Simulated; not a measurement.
Crystal: LuN.

```
Lu N
1.0
     0.00000    2.38300    2.38300
     2.38300    0.00000    2.38300
     2.38300    2.38300    0.00000
Lu N
1 1
Direct
  0.00000 0.00000 0.00000
  0.50000 0.50000 0.50000
```

A run of the program on this cell left the log below. Logs are shortened: lines on timing, memory, paths and dates and some standing lists are left out, and cuts for length are marked.

```text
Warning: RAYON_NUM_THREADS=2 ignored (pool sized by the plan → 2); use --threads N
Engine: dft, aarch64-unknown-linux-gnu
Pseudopotentials: kind: paw
Pseudopotential: Lu, paw, valence charge 25, recommended cutoff 420 eV (normal), Lu.paw
Pseudopotential: N, paw, valence charge 5, recommended cutoff 420 eV (normal), N.paw
Functional definition: PBE
  parameter kappa = 0.804
  parameter beta = 0.06672455060314922
  exchange = pbe_x(kappa = kappa, mu = beta*pi^2/3)
  correlation = pbe_c(beta = beta)
Crystal: 2 atoms, lattice volume = 27.065 Å³
Basis set: ecut = 420 eV, 531 PW (Γ), exchange–correlation on 48×48×48 points (8 copies of the dense FFT grid, shifted against one another)
Bands: 19, of which v1, the nominal top of the filled ones, is band 15 counted from 1 (14 counted from 0)
Symmetry: 48 space group operations
Space group: Fm-3m (ITA 225), of the structure as read, at distance tolerance 3.0e-5 Å
k-points: 20 of 343
Non-local potential: Lu, projectors of the file, l = 0: 3, l = 1: 2, l = 2: 2, l = 3: 3
Non-local potential: N, projectors of the file, l = 0: 2, l = 1: 2, l = 2: 1
PAW form: soft (Blöchl's): semilocal exchange-correlation on the pseudo side does not see the compensation charge
PAW one-centre angular grid: Lu, 590 points (default); XC on 64 Gauss nodes
PAW one-centre angular grid: N, 110 points (default); XC on 64 Gauss nodes
Initial density: superposition of atomic densities (neutral atoms: chi_scale 0, normalization atom), corrected by the library's trained network
Initial wavefunctions: pseudopotential atomic-orbital guess
Functional: x = pbe(κ = 0.804, μ = 0.2195149727645171), c = pbe(β = 0.06672455060314922)
SCF iter   1: F=—  HF=-15119.947827 eV  |F-HF|=—  |Δ(HF+E_count)|=         —  Δρ=8.30e-4  dr2=1.67e-4  ethr=1.77e-3  ⟨swp⟩=5.0  Hψ=2154  notcnv=0
[... 78 lines left out ...]
  Σ components = -15119.945539   (vs F -15119.945539, Δ=0.00e0)
--- Forces (eV/Å), atoms counted from 1 ---
  atom   1  Lu    -0.00000000    -0.00000000     0.00000000
  atom   2  N      0.00000000     0.00000000    -0.00000000
  max |Σ_I F_I| component: 1.19e-29 eV/Å
--- Stress (GPa, compression-positive) ---
       -0.410698      -0.000000       0.000000
       -0.000000      -0.410698       0.000000
       -0.000000       0.000000      -0.410698
  P = ⅓ Tr σ = -0.4107 GPa (-4.107 kbar)
--- Band table (eV; the first three rows and the last of 20) ---
  k-point 0: bands = ["-37.9347", "-8.3988", "-8.3988", "-8.3988", "2.6602", "13.0463", "13.0463", "13.0463", "13.2278", "13.4034", "13.4034", "13.4034", "16.6841", "16.6841", "16.6841", "19.8633", "19.8633", "19.8633", "20.0005"]
  k-point 1: bands = ["-37.9261", "-8.5688", "-8.4125", "-8.4125", "3.0179", "12.9562", "13.0689", "13.0689", "13.2402", "13.3810", "13.3810", "13.4042", "15.3843", "15.9789", "15.9789", "19.9755", "20.4207", "20.4207", "21.3324"]
  k-point 2: bands = ["-37.9066", "-8.9257", "-8.4429", "-8.4429", "3.8491", "12.4774", "13.1504", "13.1504", "13.2701", "13.3380", "13.3380", "13.4060", "13.8516", "14.8485", "14.8485", "20.6076", "21.7876", "21.7876", "23.2483"]
  k-point 19: bands = ["-37.8748", "-8.8944", "-8.8804", "-8.6349", "4.0359", "12.9202", "13.2263", "13.2758", "13.3327", "13.3492", "13.3559", "13.3907", "13.8848", "14.3325", "14.6624", "20.2531", "21.7084", "24.8778", "25.0002"]
--- Elastic constants: 2 strain directions × 2 members + reference (group order 48) ---
  dense FFT box of the reference and of every strained cell: 24×24×24
  strains applied: 11, 23; error gains: componentwise 1.00 (the most a stress slope's error grows in a printed constant), spectral 1.73 (1 for all six strains in a standard setting)
  C = ∂σ_k/∂η_j (tension-positive GPa; Voigt order 11 22 33 23 13 12):
       347.189     76.211     76.211     -0.000      0.000      0.000
        76.211    347.189     76.211      0.000      0.000     -0.000
        76.211     76.211    347.189      0.000     -0.000     -0.000
        -0.000      0.000      0.000    142.736      0.000      0.000
        -0.000      0.000      0.000      0.000    142.736      0.000
        -0.000      0.000     -0.000      0.000     -0.000    142.736
  reference stress σ⁰ (GPa):      0.411      0.411      0.411     -0.000      0.000      0.000
  C* (energy form; C + prestress term) asymmetry max|C*_kj − C*_jk| = 1.421e-14 GPa — a small one proves nothing (zero by symmetry where the batch's group is 432, −43m or m−3m); a large one is finite-difference/SCF noise where every solve meets its electron count
  moduli (Voigt/Reuss/Hill, GPa): K = 166.54/166.54/166.54   G = 139.84/139.75/139.79   E = 327.69   ν = 0.172
  mechanically stable: yes (min eigenvalue of sym C = 142.74 GPa)
  strain η (Voigt 11):  stress-route row diagonal C_11 = 347.19 GPa, energy-path curvature d²(F+E_count+ΔE)/dδ²/Ω₀ = 347.37 GPa
         δ    σ_11 (GPa)             F (eV)   n_scf  n_hpsi   n_pw
    -2.000e-3      -0.2922      -15119.9455099       8   19792    537   relax 0 steps, max|allowed force component| 1.58e-29 eV/Å
     2.000e-3       1.0965      -15119.9452817       6   17146    541   relax 0 steps, max|allowed force component| 1.12e-29 eV/Å
  strain η (Voigt 23):  stress-route row diagonal C_44 = 142.74 GPa, energy-path curvature d²(F+E_count+ΔE)/dδ²/Ω₀ = 141.24 GPa
         δ    σ_23 (GPa)             F (eV)   n_scf  n_hpsi   n_pw
    -2.000e-3      -0.2855      -15119.9454544       7   29011    537   relax 0 steps, max|allowed force component| 1.58e-29 eV/Å
     2.000e-3       0.2855      -15119.9454544       6   27121    537   relax 0 steps, max|allowed force component| 7.89e-30 eV/Å
```

Question: Write the input and the command behind it.

Answer: Elastic constants with PBE, no spin polarisation. The files as run (others can give the same):

input.yaml
```yaml
crystal:
  lattice:
    - [0.0, 2.383, 2.383]
    - [2.383, 0.0, 2.383]
    - [2.383, 2.383, 0.0]
  atoms:
    - { symbol: Lu, position: [0.0, 0.0, 0.0] }
    - { symbol: "N", position: [0.5, 0.5, 0.5] }
hamiltonian:
  xc: pbe
  pseudopotentials: { kind: paw }
kpoints:
  mp_grid: { grid: [7, 7, 7] }
scf:
  occupations: { method: fermi_dirac, width: 0.05 }
output:
  forces: true
  stress: true
elastic:
  mode: relaxed_ion
  stencil: two_point
```

Potentials or basis: built-in PAW.
Command:
```sh
$ dft run input.yaml --threads 2 --pin off --max-ram 5632MiB --backend cpu --events-out ev --progress --plain --runs-dir out
```

Caveat: elastic constants of metals need much finer meshes, so these are rough; the pressure holds a Pulay correction of +0.4 GPa for the finite cutoff.

Time and hardware: the PBE elastic-constant run behind this (2 atoms in its input) took 5.2 s on 2 threads of Arm Neoverse V1, with a peak memory of 0.33 GiB. The host was shared with other jobs. The program was a development build.
